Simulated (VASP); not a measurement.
# CsPbF3 (R3c) in VASP: single point with PBE

Aim: the single point of CsPbF3 with PBE.

Program: VASP 6.6.1. These are calculated values, not measurements. Logs are shortened: lines on timing, memory, paths and dates and some standing lists are left out, and cuts for length are marked.

## 1. The structure

The structure is trigonal, space group R3c (No. 161). The conventional cell has a = 6.894 Å, b = 6.894 Å, c = 16.037 Å, α = 90.00°, β = 90.00°, γ = 120.00°. Around Cs (site symmetry 3) lie 6 F at 3.06 to 3.12 Å. Around Pb (site symmetry 3) lie 6 F at 2.35 to 2.53 Å. F (site symmetry 1) is surrounded by 2 Pb at 2.35 to 2.53 Å.

The cell comes from a database or a generator and needn't be the stable form of this composition.

## 2. Single point, PBE

Contents of INCAR:

```
SYSTEM = CsPbF3
  PREC = Accurate
  ENCUT = 520
  EDIFF = 1E-6
  ISMEAR = 0
  SIGMA = 0.1
  LREAL = .FALSE.
  LASPH = .TRUE.
  NELM = 100
  ALGO = Normal
  ISIF = 2
  LWAVE = .FALSE.
  LCHARG = .FALSE.
  GGA = PE
  NBANDS = 55
```

Contents of KPOINTS:

```
regular mesh
0
G
  3 3 3
  0 0 0
```

Contents of POSCAR:

```
CsPbF3
1.0
    3.4469970000      1.9901240000      5.3457070000
   -3.4469970000      1.9901240000      5.3457070000
    0.0000000000     -3.9802490000      5.3457070000
Cs Pb F
2 2 6
Direct
    0.7580410000      0.7580410000      0.7580410000
    0.2580410000      0.2580410000      0.2580410000
    0.0083630000      0.0083630000      0.0083630000
    0.5083630000      0.5083630000      0.5083630000
    0.7100940000      0.8241080000      0.2141930000
    0.2141930000      0.7100940000      0.8241080000
    0.8241080000      0.2141930000      0.7100940000
    0.3241080000      0.2100940000      0.7141930000
    0.2100940000      0.7141930000      0.3241080000
    0.7141930000      0.3241080000      0.2100940000
```

Potentials or basis: VASP PAW PBE potentials, release 64 (Cs_sv, Pb_d, F).

Started as:

```console
$ cat potpaw_PBE.64/Cs_sv/POTCAR potpaw_PBE.64/Pb_d/POTCAR potpaw_PBE.64/F/POTCAR > POTCAR
$ mpirun -np 1 vasp_std > vasp.out
```

OUTCAR:

```text
SYSTEM = CsPbF3
   PREC = Accurate
   ENCUT = 520
   EDIFF = 1E-6
   ISMEAR = 0
   LREAL = .FALSE.
   LASPH = .TRUE.
   NELM = 100
   ISIF = 2
   GGA = PE

 ion  position               nearest neighbor table
   1  0.758  0.758  0.758-
   2  0.258  0.258  0.258-
   3  0.008  0.008  0.008-   5 2.35   7 2.35   6 2.35   8 2.53   9 2.53  10 2.53
   4  0.508  0.508  0.508-   8 2.35  10 2.35   9 2.35   5 2.53   6 2.53   7 2.53
   5  0.710  0.824  0.214-   3 2.35   4 2.53
   6  0.214  0.710  0.824-   3 2.35   4 2.53
   7  0.824  0.214  0.710-   3 2.35   4 2.53
   8  0.324  0.210  0.714-   4 2.35   3 2.53
   9  0.210  0.714  0.324-   4 2.35   3 2.53
  10  0.714  0.324  0.210-   4 2.35   3 2.53

  LATTYP: Found a trigonal (rhomboedric) cell.
 ALAT       =     6.6647554481
 COS(alpha) =     0.4650128264

  Lattice vectors:

 A1 = (   3.4469970000,   1.9901240000,   5.3457070000)
 A2 = (  -3.4469970000,   1.9901240000,   5.3457070000)
 A3 = (   0.0000000000,  -3.9802490000,   5.3457070000)

Analysis of symmetry for initial positions (statically):
=====================================================================
 Subroutine PRICEL returns:
 Original cell was already a primitive cell.

 Routine SETGRP: Setting up the symmetry group for a
 trigonal (rhombohedral) supercell.

 Subroutine GETGRP returns: Found  6 space group operations
 (whereof  3 operations were pure point group operations)
 out of a pool of 12 trial point group operations.

The static configuration has the point symmetry C_3 .
 The point group associated with its full space group is C_3v.

Analysis of symmetry for dynamics (positions and initial velocities):
=====================================================================
 Subroutine PRICEL returns:
 Original cell was already a primitive cell.

 Routine SETGRP: Setting up the symmetry group for a
 trigonal (rhombohedral) supercell.

 Subroutine GETGRP returns: Found  6 space group operations
 (whereof  3 operations were pure point group operations)
 out of a pool of 12 trial point group operations.

The dynamic configuration has the point symmetry C_3 .
 The point group associated with its full space group is C_3v.

 Subroutine INISYM returns: Found  6 space group operations
 (whereof  3 operations are pure point group operations),
 and found     1 'primitive' translations

----------------------------------------------------------------------------------------

                                     Primitive cell

  volume of cell :     220.0278

  direct lattice vectors                    reciprocal lattice vectors
     3.446997000  1.990124000  5.345707000     0.145053796  0.083746861  0.062355337
    -3.446997000  1.990124000  5.345707000    -0.145053796  0.083746861  0.062355337
     0.000000000 -3.980249000  5.345707000     0.000000000 -0.167493723  0.062355321

  length of vectors
     6.664755448  6.664755448  6.664755467     0.178724169  0.178724169  0.178724182

  position of ions in fractional coordinates (direct lattice)
     0.758041000  0.758041000  0.758041000
     0.258041000  0.258041000  0.258041000
     0.008363000  0.008363000  0.008363000
     0.508363000  0.508363000  0.508363000
     0.710094000  0.824108000  0.214193000
     0.214193000  0.710094000  0.824108000
     0.824108000  0.214193000  0.710094000
     0.324108000  0.210094000  0.714193000
     0.210094000  0.714193000  0.324108000
     0.714193000  0.324108000  0.210094000

  ion indices of the primitive-cell ions
   primitive index   ion index
                 1           1
                 2           2
                 3           3
                 4           4
                 5           5
                 6           6
                 7           7
                 8           8
                 9           9
                10          10

----------------------------------------------------------------------------------------

 KPOINTS: regular mesh

Automatic generation of k-mesh.
 Grid dimensions read from file:
 generate k-points for:    3    3    3

 Generating k-lattice:

  Cartesian coordinates                     Fractional coordinates (reciprocal lattice)
     0.048351265  0.027915620  0.020785112     0.333333333 -0.000000000  0.000000000
    -0.048351265  0.027915620  0.020785112    -0.000000000  0.333333333  0.000000000
     0.000000000 -0.055831241  0.020785107     0.000000000  0.000000000  0.333333333

  Length of vectors
     0.059574723  0.059574723  0.059574727

  Shift w.r.t. Gamma in fractional coordinates (k-lattice)
     0.000000000  0.000000000  0.000000000

 Subroutine IBZKPT returns following result:
 ===========================================

 Found      6 irreducible k-points:

 Following reciprocal coordinates:
            Coordinates               Weight
  0.000000  0.000000  0.000000      1.000000
  0.333333 -0.000000  0.000000      6.000000
  0.333333  0.333333  0.000000      6.000000
 -0.333333  0.333333  0.000000      6.000000
  0.333333  0.333333  0.333333      2.000000
 -0.333333  0.333333  0.333333      6.000000
   k-points           NKPTS =      6   k-points in BZ     NKDIM =      6   number of bands    NBANDS=     55
   number of dos      NEDOS =    301   number of ions     NIONS =     10
   total plane-waves  NPLWV = 125000
   dimension x,y,z NGX =    50 NGY =   50 NGZ =   50
   dimension x,y,z NGXF=   100 NGYF=  100 NGZF=  100
   ions per type =               2   2   6
   NGX,Y,Z   is equivalent  to a cutoff of  12.47, 12.47, 12.47 a.u.
   NGXF,Y,Z  is equivalent  to a cutoff of  24.94, 24.94, 24.94 a.u.
 SYSTEM =  CsPbF3
   PREC   = accura    normal or accurate (medium, high low for compatibility)
   ISTART =      0    job   : 0-new  1-cont  2-samecut
   ICHARG =      2    charge: 1-file 2-atom 10-const
   ISPIN  =      1    spin polarized calculation?
   LNONCOLLINEAR =      F non collinear calculations
   LSORBIT =      F    spin-orbit coupling
   LASPH  =      T    aspherical Exc in radial PAW
   ENCUT  =  520.0 eV  38.22 Ry    6.18 a.u.  12.39 12.39 12.39*2*pi/ulx,y,z
   NELM   =    100;   NELMIN=  2; NELMDL= -5     # of ELM steps
   EDIFF  = 0.1E-05   stopping-criterion for ELM
[... 8 lines left out ...]
   TEBEG  =    0.0;   TEEND  =   0.0 temperature during run
   PSTRESS=    0.0 pullay stress
   NELECT =      88.0000    total number of electrons
   NUPDOWN=      -1.0000    fix difference up-down
   EMIN   =  10.00;   EMAX   =-10.00  energy-range for DOS
   EFERMI =   0.00;   METHOD = LEGACY
   ISMEAR =     0;   SIGMA  =   0.10  broadening in eV -4-tet -1-fermi 0-gaus
   EFERMI_NEDOS =   21; number of points for ismear=-14 and -15
   IALGO  =     38    algorithm
   IMIX   =      4    mixing-type and parameters
     AMIX     =   0.40;   BMIX     =  1.00
     AMIX_MAG =   1.60;   BMIX_MAG =  1.00
  volume/ion in A,a.u.               =      22.00       148.48
  Fermi-wavevector in a.u.,A,eV,Ry     =   1.206174  2.279338 19.794506  1.454855
  Thomas-Fermi vector in A             =   2.341849
   LORBIT       =      0    0 simple, 1 ext, 2 COOP (PROOUT), +10 PAW based schemes
   GGA     = PE    functional components
   LHFCALC =     F    Hartree Fock is set to
   AEXX    =    0.0000 exact exchange contribution
   IVDW    =     0    specifies the selected vdW correction
   LEPSILON=     F    determine dielectric tensor
   LRPA    =     F    only Hartree local field effects (RPA)
 non-spin polarized calculation
 Gauss-broadening in eV      SIGMA  =   0.10
  energy-cutoff  :      520.00
  volume of cell :      220.03
 maximum number of plane-waves:      5933
 NGX is ok and might be reduce to    50
   NGX = 25   NGY = 25   NGZ = 25

 number of electron      88.0000017 magnetization

 Free energy of the ion-electron system (eV)
  ---------------------------------------------------
  ext. energy  EPLUGINS =         0.00000000
  ---------------------------------------------------
  free energy    TOTEN  =       -44.88122043 eV

  energy without entropy =      -44.88122043  energy(sigma->0) =      -44.88122043

 E-fermi :   1.9437     XC(G=0):  -8.7196

 val. band max:        1.4165803559   @ k =   0.0000   0.0000   0.0000
 cond. band min:       5.0071231954   @ k =   0.0000   0.0000   0.0000
 fundamental gap:      3.5905428395
 Fermi energy:         1.9436652529

 k-point     1 :       0.0000    0.0000    0.0000
  band No.  band energies     occupation
      1     -20.4512      2.00000
      2     -20.2379      2.00000
      3     -20.2379      2.00000
      4     -20.2144      2.00000
      5     -20.2088      2.00000
      6     -20.2088      2.00000
[... 47 lines left out ...]
     54       9.4328      0.00000
     55       9.4329      0.00000

 k-point     2 :       0.3333   -0.0000    0.0000
  band No.  band energies     occupation
      1     -20.3919      2.00000
      2     -20.2799      2.00000
      3     -20.2324      2.00000
      4     -20.2281      2.00000
      5     -20.2175      2.00000
      6     -20.2062      2.00000
[... 47 lines left out ...]
     54       9.1102      0.00000
     55       9.3471      0.00000

 k-point     3 :       0.3333    0.3333    0.0000
  band No.  band energies     occupation
      1     -20.3853      2.00000
      2     -20.2799      2.00000
      3     -20.2390      2.00000
      4     -20.2283      2.00000
      5     -20.2146      2.00000
      6     -20.2049      2.00000
[... 47 lines left out ...]
     54       9.2413      0.00000
     55       9.3377      0.00000

 k-point     4 :      -0.3333    0.3333    0.0000
  band No.  band energies     occupation
      1     -20.3320      2.00000
      2     -20.3285      2.00000
      3     -20.2348      2.00000
      4     -20.2326      2.00000
      5     -20.2139      2.00000
      6     -20.2097      2.00000
[... 47 lines left out ...]
     54       8.9982      0.00000
     55       9.2394      0.00000

 k-point     5 :       0.3333    0.3333    0.3333
  band No.  band energies     occupation
      1     -20.3882      2.00000
      2     -20.2695      2.00000
      3     -20.2310      2.00000
      4     -20.2310      2.00000
      5     -20.2163      2.00000
      6     -20.2163      2.00000
[... 47 lines left out ...]
     54       9.2144      0.00000
     55       9.2291      0.00000

 k-point     6 :      -0.3333    0.3333    0.3333
  band No.  band energies     occupation
      1     -20.3305      2.00000
      2     -20.3253      2.00000
      3     -20.2322      2.00000
      4     -20.2277      2.00000
      5     -20.2196      2.00000
      6     -20.2142      2.00000
[... 47 lines left out ...]
     54       8.9556      0.00000
     55       9.2188      0.00000

------------------------ aborting loop because EDIFF is reached ----------------------------------------

  FORCE on cell =-STRESS in cart. coord.  units (eV):
  Direction    XX          YY          ZZ          XY          YZ          ZX
  --------------------------------------------------------------------------------------
  -------------------------------------------------------------------------------------
  Total        2.6903557      2.6903549      2.9012687     -0.0000000     -0.0000002     -0.0000000
  in kB       19.5903759     19.5903698     21.1261821     -0.0000000     -0.0000013     -0.0000000
  external PRESSURE =      20.1023093 kB  Pullay stress =       0.0000000 kB

 VOLUME and BASIS-vectors are now :
 -----------------------------------------------------------------------------
  energy-cutoff  :      520.00
  volume of cell :      220.03
      direct lattice vectors                 reciprocal lattice vectors
     3.446997000  1.990124000  5.345707000     0.145053796  0.083746861  0.062355337
    -3.446997000  1.990124000  5.345707000    -0.145053796  0.083746861  0.062355337
     0.000000000 -3.980249000  5.345707000     0.000000000 -0.167493723  0.062355321

 POSITION                                       TOTAL-FORCE (eV/Angst)
 -----------------------------------------------------------------------------------
      0.00000     -0.00000     12.15680         0.000000      0.000000     -0.013510
      0.00000     -0.00000      4.13823         0.000000      0.000000     -0.013510
      0.00000     -0.00000      0.13412         0.000000     -0.000000      0.116144
      0.00000     -0.00000      8.15268         0.000000     -0.000000      0.116144
     -0.39301      2.20071      9.34641        -0.036693     -0.081962     -0.034212
     -1.70937     -1.44071      9.34641         0.089328      0.009204     -0.034212
      2.10238     -0.76000      9.34641        -0.052635      0.072759     -0.034212
      0.39301     -1.77954      6.67355         0.036693     -0.081962     -0.034212
     -1.73763      0.54942      6.67355        -0.089328      0.009204     -0.034212
      1.34462      1.23012      6.67355         0.052635      0.072759     -0.034212
 -----------------------------------------------------------------------------------
    total drift:                               -0.000000     -0.000002      0.002481

  FREE ENERGIE OF THE ION-ELECTRON SYSTEM (eV)
  ---------------------------------------------------
  free  energy   TOTEN  =       -44.8812204272 eV

  energy  without entropy=      -44.8812204272  energy(sigma->0) =      -44.88122043
```

Run time: 84 s. Hardware: 1 thread of Intel Xeon Platinum 8259CL at 2.50GHz (Skylake/Cascade Lake), shared host; peak memory 0.37 GiB.

Results:

| Quantity | Value |
| --- | --- |
| Free energy | -44.8812 eV |
| Pressure | 2.0 GPa |
| Largest force | 0.116 eV/Å |
| Band gap on the k mesh | 3.59 eV, direct |

Forces in eV/Å, atoms in the order of the input:
```
Cs   0.000  0.000 -0.014
Cs   0.000  0.000 -0.014
Pb   0.000  0.000  0.116
Pb   0.000  0.000  0.116
F   -0.037 -0.082 -0.034
F    0.089  0.009 -0.034
F   -0.053  0.073 -0.034
F    0.037 -0.082 -0.034
F   -0.089  0.009 -0.034
F    0.053  0.073 -0.034
```

Stress tensor (GPa, compression positive):
```
1.96 0.00 0.00
0.00 1.96 0.00
0.00 0.00 2.11
```

Caveat: spin-orbit coupling is left out, which as a rule narrows the gap of such compounds by several tenths of an eV; an odd mesh through Γ misses points on the zone boundary, where band edges often lie.
